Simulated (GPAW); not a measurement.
# BAs (F-43m) in GPAW: settings compared

Aim: see how the results for BAs move with the level of theory and the settings. Levels: LDA, GLLB-SC. Tasks: G0W0 quasiparticle levels, optical spectrum by the Bethe-Salpeter equation, single point, dielectric tensor, optical spectrum.

Everything below comes from runs of GPAW 26.7.0. Logs are shortened: lines on timing, memory, paths and dates and some standing lists are left out, and cuts for length are marked. The log counts tension as positive stress, the text compression.

## Step 1: The structure

The structure is cubic, space group F-43m (No. 216). Conventional cell: a = 4.777 Å, b = 4.777 Å, c = 4.777 Å, α = 90.00°, β = 90.00°, γ = 90.00°. As (site symmetry -43m) has 4 B at 2.07 Å as nearest neighbours. B (site symmetry -43m) is surrounded by 4 As at 2.07 Å.

## Step 2: G0W0 quasiparticle levels, LDA

The input, run.py:

```python
import json
import numpy as np
from ase import Atoms
from ase.dft.bandgap import bandgap
from ase.io import write
from gpaw import GPAW, PW
from gpaw.response.g0w0 import G0W0

atoms = Atoms(['As', 'B'],
              cell=[[0.0, 2.3885, 2.3885],
                    [2.3885, 0.0, 2.3885],
                    [2.3885, 2.3885, 0.0]],
              scaled_positions=[[0.75, 0.75, 0.75],
                                [0.0, 0.0, 0.0]],
              pbc=True)

calc = GPAW(mode=PW(650),
            xc='LDA',
            kpts={'size': (5, 5, 5), 'gamma': True},
            occupations={'name': 'fermi-dirac', 'width': 0.001},
            nbands=11,
            convergence={'density': 1e-06},
            maxiter=150,
            txt='gpaw.txt')
atoms.calc = calc
energy = atoms.get_potential_energy()
calc.write('gs.gpw')
write('result.traj', atoms)
print(f'Energy: {energy:.6f} eV')
print('Fermi level:', round(calc.get_fermi_level(), 4), 'eV')
print(f'Gap: {bandgap(calc)[0]:.4f} eV, direct: {bandgap(calc, direct=True)[0]:.4f} eV')

calc.diagonalize_full_hamiltonian(nbands=179)
calc.write('full.gpw', mode='all')

ibz = calc.get_ibz_k_points()
gap, vbm, cbm = bandgap(calc, output=None)
gap, direct, _ = bandgap(calc, direct=True, output=None)
gamma = int(np.abs(ibz).sum(1).argmin())
kpts = sorted({gamma, vbm[1], cbm[1], direct[1]})
gw = G0W0(calc='full.gpw',
          filename='gw',
          ecut=200,
          ecut_extrapolation=True,
          relbands=(-4, 4),
          kpts=kpts,
          integrate_gamma='reciprocal',
          ppa=True)
gw.calculate()
results = {mode: {key: np.asarray(r[key]).tolist() for key in ['f', 'eps', 'vxc', 'exx', 'sigma', 'Z', 'qp', 'sigma_eskn']}
           for mode, r in gw.all_results.items()}
json.dump({'kpts': ibz[kpts].tolist(), 'results': results}, open('gw.json', 'w'))
for mode, r in results.items():
    f, qp = np.array(r['f']), np.array(r['qp'])
    print(mode, 'quasiparticle energies (eV):')
    print(qp.round(3))
    print(mode, 'gap:', round(qp[f < 0.5].min() - qp[f > 0.5].max(), 4), 'eV')
```

Potentials or basis: the program's PAW data sets (release 1.2.1) made for this functional, pw.

The run is started by

```sh
> OMP_NUM_THREADS=1 python run.py
```

gpaw.txt:

```text
__  _  _
 | _ |_)|_||  |
 |__||  | ||/\| - 26.7.0

Input parameters:
  mode=PW(ecut=650.0),
  convergence={'density': 1e-06},
  kpts=MonkhorstPack(size=(5, 5, 5), gamma=True),
  maxiter=150,
  nbands=11,
  occupations=Occupations(name='fermi-dirac', width=0.001),
  xc=XC(name='LDA')

Diagonalizing LCAO Hamiltonian
Converting LCAO to pw mode

                   As

       B

Atoms  # Å, Bohr magnetons
|   | symbol |        x |        y |        z |    initial magnetic moments |
|---|--------|----------|----------|----------|-----------------------------|
| 0 |     As | 3.582750 | 3.582750 | 3.582750 | ( 0.0000,  0.0000,  0.0000) |
| 1 |      B | 0.000000 | 0.000000 | 0.000000 | ( 0.0000,  0.0000,  0.0000) |

Unit cell  # Å
| periodic |        x |        y |        z |  lengths |    angles |
|----------|----------|----------|----------|----------|-----------|
|      yes | 0.000000 | 2.388500 | 2.388500 | 3.377849 | 60.000000 |
|      yes | 2.388500 | 0.000000 | 2.388500 | 3.377849 | 60.000000 |
|      yes | 2.388500 | 2.388500 | 0.000000 | 3.377849 | 60.000000 |

Number of symmetries: 24
Symmetry operations  # r_c * U_cc + t_c -> r_c
|    | kind |            matrix            |
|----|------|------------------------------|
|  0 |  E   |  1, 0, 0,  0, 1, 0,  0, 0, 1 |
|  1 |  σ   |  1, 0, 0,  0, 0, 1,  0, 1, 0 |
|  2 |  σ   |  1, 0,-1,  0, 1,-1,  0, 0,-1 |
|  3 |  C3  |  1, 0,-1,  0, 0,-1,  0, 1,-1 |
|  4 |  C3  |  1,-1, 0,  0,-1, 1,  0,-1, 0 |
|  5 |  σ   |  1,-1, 0,  0,-1, 0,  0,-1, 1 |
|  6 |  σ   |  0, 1, 0,  1, 0, 0,  0, 0, 1 |
|  7 |  C3  |  0, 1, 0,  0, 0, 1,  1, 0, 0 |
|  8 |  C2  |  0, 1,-1,  1, 0,-1,  0, 0,-1 |
|  9 |  S4  |  0, 1,-1,  0, 0,-1,  1, 0,-1 |
| 10 |  C3  |  0, 0, 1,  1, 0, 0,  0, 1, 0 |
| 11 |  σ   |  0, 0, 1,  0, 1, 0,  1, 0, 0 |
| 12 |  S4  |  0, 0,-1,  1, 0,-1,  0, 1,-1 |
| 13 |  C3  |  0, 0,-1,  0, 1,-1,  1, 0,-1 |
| 14 |  S4  |  0,-1, 1,  1,-1, 0,  0,-1, 0 |
| 15 |  C2  |  0,-1, 1,  0,-1, 0,  1,-1, 0 |
| 16 |  C3  |  0,-1, 0,  1,-1, 0,  0,-1, 1 |
| 17 |  S4  |  0,-1, 0,  0,-1, 1,  1,-1, 0 |
| 18 |  S4  | -1, 1, 0, -1, 0, 1, -1, 0, 0 |
| 19 |  C3  | -1, 1, 0, -1, 0, 0, -1, 0, 1 |
| 20 |  C3  | -1, 0, 1, -1, 1, 0, -1, 0, 0 |
| 21 |  S4  | -1, 0, 1, -1, 0, 0, -1, 1, 0 |
| 22 |  σ   | -1, 0, 0, -1, 1, 0, -1, 0, 1 |
| 23 |  C2  | -1, 0, 0, -1, 0, 1, -1, 1, 0 |

BZ-sampling:
  Number of BZ points: 125
  Number of IBZ points: 10

  Monkhorst-Pack size: [5, 5, 5]
  Monkhorst-Pack shift: [0, 0, 0]

K-points  # in reciprocal-cell coordinates
|   |                                coordinates |     weight |
|---|--------------------------------------------|------------|
| 0 | (  0.00000000,   0.00000000,   0.00000000) | 0.00800000 |
| 1 | (  0.20000000,   0.20000000,   0.00000000) | 0.04800000 |
| 2 | (  0.20000000,   0.20000000,   0.20000000) | 0.06400000 |
| 3 | (  0.40000000,   0.20000000,  -0.20000000) | 0.19200000 |
| 4 | (  0.40000000,   0.20000000,   0.20000000) | 0.09600000 |
| 5 | (  0.40000000,   0.40000000,  -0.40000000) | 0.19200000 |
| 6 | (  0.40000000,   0.40000000,  -0.20000000) | 0.09600000 |
| 7 | (  0.40000000,   0.40000000,   0.00000000) | 0.04800000 |
| 8 | (  0.40000000,   0.40000000,   0.20000000) | 0.19200000 |
| 9 | (  0.40000000,   0.40000000,   0.40000000) | 0.06400000 |

Plane wave coefficients: 1032
Cutoff: 650.0 eV

Spin-components: 1 (collinear spins)
Bands:           11
Projectors:      10
Spin-degeneracy: 2
Datatype:        complex128

Density:
  Valence electrons: 8.0
  Components: 1
  Grid points: [20 20 20]
  Charge: 0.0  # |e|

Potential:
  Grid points: [20 20 20]

species:
  As:
    name:    Arsenic
    Z:       33.0
    valence: 5
    core:    28
    charge:  0.0  # [|e|]
    compensation charges:
      type: gauss
      rc: 0.33  # [Å]
      lmax: 2
    cutoffs:
      filter: 1.87  # [Å]
      core: 2.96  # [Å]
    projectors
    | kind |    occ | energy [eV] | rcut [Å] |
    |------|--------|-------------|----------|
    |   4s |  2.000 |     -14.691 |    1.058 |
    |   4p |  3.000 |      -5.342 |    1.058 |
    |    s |        |      12.520 |    1.058 |
    |    p |        |      21.869 |    1.058 |
    |    d |        |       0.000 |    1.058 |

    Using partial waves for As as LCAO basis

  B:
    name:    Boron
    Z:       5.0
    valence: 3
    core:    2
    charge:  0.0  # [|e|]
    compensation charges:
      type: gauss
      rc: 0.20  # [Å]
      lmax: 2
    cutoffs:
      filter: 1.14  # [Å]
      core: 1.42  # [Å]
    projectors
    | kind |    occ | energy [eV] | rcut [Å] |
    |------|--------|-------------|----------|
    |   2s |  2.000 |      -9.383 |    0.635 |
    |   2p |  1.000 |      -3.714 |    0.635 |
    |    s |        |      17.828 |    0.635 |
    |    p |        |      23.498 |    0.635 |
    |    d |        |       0.000 |    0.635 |

    Using partial waves for B as LCAO basis

Reference energy: -62082.522108  # eV

eigensolver:
  PPCG
  Converge bands: occupied
  niter=2

density mixing:
  MSR1-Mixer
  Pratt-step length: 0.05
  Maximum mixing coefficient: 0.75
  Old densities: 10
  SVD Regularization: 0.005
  Good broyden scale: 1.0
  Trust region scale: 1.0
  Backstep threshold: 4.0
  History deletion threshold: 6.0
  Fourier metric: weight=20.0, sigma=0.015

occupation numbers:
  Fermi-Dirac:
    width: 0.0010  # eV

poisson solver:
  ecut: 5200.0  # eV

xc functional:
  name: None

convergence criteria:
- Maximum integral of absolute [dens]ity change: 1e-06 electrons / valence electron
- Maximum [total energy] change in last 3 cyles: 0.0005 eV / valence electron
- Maximum integral of absolute [eigenst]ate change: 4e-08 eV^2 / valence electron
maximum number of iterations: 150

SCF iterations
|iter     | |      energy | eigst |  dens |
|---------|-|-------------|-------|-------|
|iter:   1| |  -13.528814 | -0.25 |       |
|iter:   2| |  -13.400398 | -2.23 | -0.71 |
|iter:   3| |  -12.874857 | -1.76 | -0.75 |
|iter:   4| |  -12.866335 | -3.23 | -1.45 |
|iter:   5| |  -12.865883 | -4.20 | -1.93 |
|iter:   6| |  -12.865873c| -5.47 | -2.63 |
|iter:   7| |  -12.865873c| -7.17 | -3.78 |
|iter:   8| |  -12.865873c| -7.83c| -4.30 |
|iter:   9| |  -12.865873c| -8.86c| -5.50 |
|iter:  10| |  -12.865873c| -9.67c| -6.24c|

Converged in 10 steps
Energy contributions relative to reference atoms: (reference = -62082.522108)

Energy contributions:
  Kinetic:          20.651092
  Coulomb:         -18.281903
  Zero:              0.000475
  External:          0.000000
  Xc:              -15.235536
  Entropy:          -0.000000
  Spinorbit:         0.000000
  ----------------------------
  Free energy:     -12.865873
  Extrapolated:    -12.865873

dipole moment: (-3.253303, -3.253303, -3.253303)  # |e|*Ang

Fermi level: 8.379
Eigenvalues  # (at kpt = [0.000, 0.000, 0.000])
| band index |      eig [eV] | occ [0-2] |
|------------|---------------|-----------|
|          0 |        -7.678 |     2.000 |
|          1 |         7.708 |     2.000 |
|          2 |         7.708 |     2.000 |
|          3 |         7.708 |     2.000 |
|          4 |        10.972 |     0.000 |
|          5 |        10.972 |     0.000 |
|          6 |        10.972 |     0.000 |
|          7 |        12.418 |     0.000 |
|          8 |        17.123 |     0.000 |
|          9 |        20.877 |     0.000 |
|         10 |        20.877 |     0.000 |

Gap: 1.122 eV
Transition (v -> c):
  (s=0, k=0, n=3, [0.00, 0.00, 0.00]) -> (s=0, k=7, n=4, [0.40, 0.40, 0.00])
Direct/indirect transitions are different
Direct gap: 3.264 eV
Transition at: (s=0, k=0, n=3, [0.00, 0.00, 0.00])
# Writing to gs.gpw (mode='')

Matrix size: 1032x1032
# Writing to full.gpw (mode='all')
```

Run time: 11 min. Hardware: 1 thread of Arm Neoverse V2, shared host; peak memory 0.35 GiB.

What came out:

```yaml
Free_energy: -12.8659 eV
Band_gap_on_the_k_mesh_mean-field_level: 1.12 eV, indirect (least direct gap 3.26 eV)
Quasiparticle_gap: 2.11 eV
Least_direct_quasiparticle_gap: 4.45 eV
```

Caveat: the k mesh is coarse (spacing up to 0.46 Å⁻¹), so the values aren't converged; the quasiparticle gap is taken among the few k points that were corrected; on this mesh the treatment of q = 0 moves the result by about a tenth of an eV; the long-wavelength limit can be off by a per cent or two; an odd mesh through Γ misses points on the zone boundary, where band edges often lie.

## Step 3: Optical spectrum by the Bethe-Salpeter equation, LDA

The input, run.py:

```python
import numpy as np
from ase import Atoms
from ase.dft.bandgap import bandgap
from ase.io import write
from gpaw import GPAW, PW
from gpaw.response.bse import BSE

atoms = Atoms(['As', 'B'],
              cell=[[0.0, 2.3885, 2.3885],
                    [2.3885, 0.0, 2.3885],
                    [2.3885, 2.3885, 0.0]],
              scaled_positions=[[0.75, 0.75, 0.75],
                                [0.0, 0.0, 0.0]],
              pbc=True)

calc = GPAW(mode=PW(650),
            xc='LDA',
            kpts={'size': (8, 8, 8), 'gamma': True},
            occupations={'name': 'fermi-dirac', 'width': 0.001},
            nbands=11,
            convergence={'density': 1e-06},
            maxiter=150,
            txt='gpaw.txt')
atoms.calc = calc
energy = atoms.get_potential_energy()
calc.write('gs.gpw')
write('result.traj', atoms)
print(f'Energy: {energy:.6f} eV')
print('Fermi level:', round(calc.get_fermi_level(), 4), 'eV')
print(f'Gap: {bandgap(calc)[0]:.4f} eV, direct: {bandgap(calc, direct=True)[0]:.4f} eV')

dense = calc.fixed_density(kpts={'size': (8, 8, 8), 'gamma': True},
                           nbands=50, convergence={'bands': 44},
                           update_fermi_level=True, txt='dense.txt')
dense.write('dense.gpw', mode='all')
gap = bandgap(dense, direct=True)[0]
print(f'Direct gap on the dense mesh: {gap:.4f} eV')

bse = BSE('dense.gpw',
          ecut=30,
          valence_bands=range(1, 4),
          conduction_bands=range(4, 5),
          nbands=44,
          mode='BSE',
          integrate_gamma='1BZ',
          direction=2,
          txt='bse.txt',
          eshift=0.9)
bse.get_dielectric_function(w_w=np.linspace(0, 12, 241), eta=0.1, filename='bse.csv', write_eig='eig.dat')
_, energies, weights = np.loadtxt('eig.dat', unpack=True)
bright = energies[weights > 1e-3 * weights.max()]
print(f'Lowest exciton {energies.min():.4f} eV, lowest bright one {bright.min():.4f} eV')
```

Potentials or basis: the program's PAW data sets (release 1.2.1) made for this functional, pw.

The run is started by

```sh
> OMP_NUM_THREADS=1 python run.py
```

gpaw.txt:

```text
__  _  _
 | _ |_)|_||  |
 |__||  | ||/\| - 26.7.0

Input parameters:
  mode=PW(ecut=650.0),
  convergence={'density': 1e-06},
  kpts=MonkhorstPack(size=(8, 8, 8), gamma=True),
  maxiter=150,
  nbands=11,
  occupations=Occupations(name='fermi-dirac', width=0.001),
  xc=XC(name='LDA')

Diagonalizing LCAO Hamiltonian
Converting LCAO to pw mode

                   As

       B

Atoms  # Å, Bohr magnetons
|   | symbol |        x |        y |        z |    initial magnetic moments |
|---|--------|----------|----------|----------|-----------------------------|
| 0 |     As | 3.582750 | 3.582750 | 3.582750 | ( 0.0000,  0.0000,  0.0000) |
| 1 |      B | 0.000000 | 0.000000 | 0.000000 | ( 0.0000,  0.0000,  0.0000) |

Unit cell  # Å
| periodic |        x |        y |        z |  lengths |    angles |
[... 164 lines left out ...]
|iter:   3| |  -12.928961 | -1.77 | -0.76 |
|iter:   4| |  -12.920681 | -3.25 | -1.46 |
|iter:   5| |  -12.920247 | -4.22 | -1.94 |
|iter:   6| |  -12.920237c| -5.49 | -2.64 |
|iter:   7| |  -12.920237c| -7.20 | -3.80 |
|iter:   8| |  -12.920237c| -7.85c| -4.32 |
|iter:   9| |  -12.920237c| -8.87c| -5.50 |
|iter:  10| |  -12.920237c| -9.66c| -6.23c|

Converged in 10 steps
Energy contributions relative to reference atoms: (reference = -62082.522108)

Energy contributions:
  Kinetic:          20.584101
  Coulomb:         -18.303326
  Zero:              0.000087
  External:          0.000000
  Xc:              -15.201100
  Entropy:          -0.000000
  Spinorbit:         0.000000
  ----------------------------
  Free energy:     -12.920237
  Extrapolated:    -12.920237

dipole moment: (-3.247239, -3.247239, -3.247239)  # |e|*Ang

Fermi level: 8.336
Eigenvalues  # (at kpt = [0.000, 0.000, 0.000])
| band index |      eig [eV] | occ [0-2] |
|------------|---------------|-----------|
|          0 |        -7.687 |     2.000 |
|          1 |         7.694 |     2.000 |
|          2 |         7.694 |     2.000 |
|          3 |         7.694 |     2.000 |
|          4 |        10.964 |     0.000 |
|          5 |        10.964 |     0.000 |
|          6 |        10.964 |     0.000 |
|          7 |        12.404 |     0.000 |
|          8 |        17.121 |     0.000 |
|          9 |        20.872 |     0.000 |
|         10 |        20.872 |     0.000 |

Gap: 1.147 eV
Transition (v -> c):
  (s=0, k=0, n=3, [0.00, 0.00, 0.00]) -> (s=0, k=12, n=4, [0.38, 0.38, 0.00])
Direct/indirect transitions are different
Direct gap: 3.270 eV
Transition at: (s=0, k=0, n=3, [0.00, 0.00, 0.00])
# Writing to gs.gpw (mode='')
```

chi0.txt:

```text
FrequencyDescriptor(from 0.000 to 0.000 eV, 1 points)
FrequencyDescriptor(from 0.000 to 0.000 eV, 1 points)

Calculating chi0 body with:
    Ground state adapter containing:
    Number of spins: 1
    Number of kpoints: 512
    Number of irreducible kpoints: 29
    Number of completely occupied states: 4
    Number of partially occupied states: 4
[... 11 lines left out ...]
Symmetries of q_c:
    Direct symmetries (Uq -> q): 24
    Indirect symmetries (TUq -> q): 24
In total 48 allowed symmetries.

[... 31 lines left out ...]
    Number of irreducible kpoints: 29
    Number of completely occupied states: 4
    Number of partially occupied states: 4
[... 16 lines left out ...]
Integral kind: response function

Finished calculating chi0

[... 26 further blocks of this kind ...]
Calculating chi0 body with:
    Ground state adapter containing:
    Number of spins: 1
    Number of kpoints: 512
    Number of irreducible kpoints: 29
    Number of completely occupied states: 4
    Number of partially occupied states: 4
[... 16 lines left out ...]
Integral kind: response function

Finished calculating chi0
```

Wall time 31 min (1 thread of Arm Neoverse V2, shared host); peak memory 0.43 GiB.

Results:

| Item | Value |
| --- | --- |
| Free energy | -12.9202 eV |
| Band gap on the k mesh, mean-field level | 1.15 eV, indirect (least direct gap 3.27 eV) |
| Exciton binding energy | 0.15 eV |

Lowest exciton energies (eV): 4.02, 4.02, 4.03, 4.45, 4.45, 4.45, 4.45, 4.45

Caveat: the band lists can cut through equal levels, which moves peak heights; on so coarse a mesh excitons come out too strongly bound; on this mesh the treatment of q = 0 moves the result by about a tenth of an eV; the long-wavelength limit can be off by a per cent or two; the static dielectric constant lacks the antiresonant part and is too small; spectra need much finer meshes, so this one isn't converged.

(Continued in part 2 of 3.)
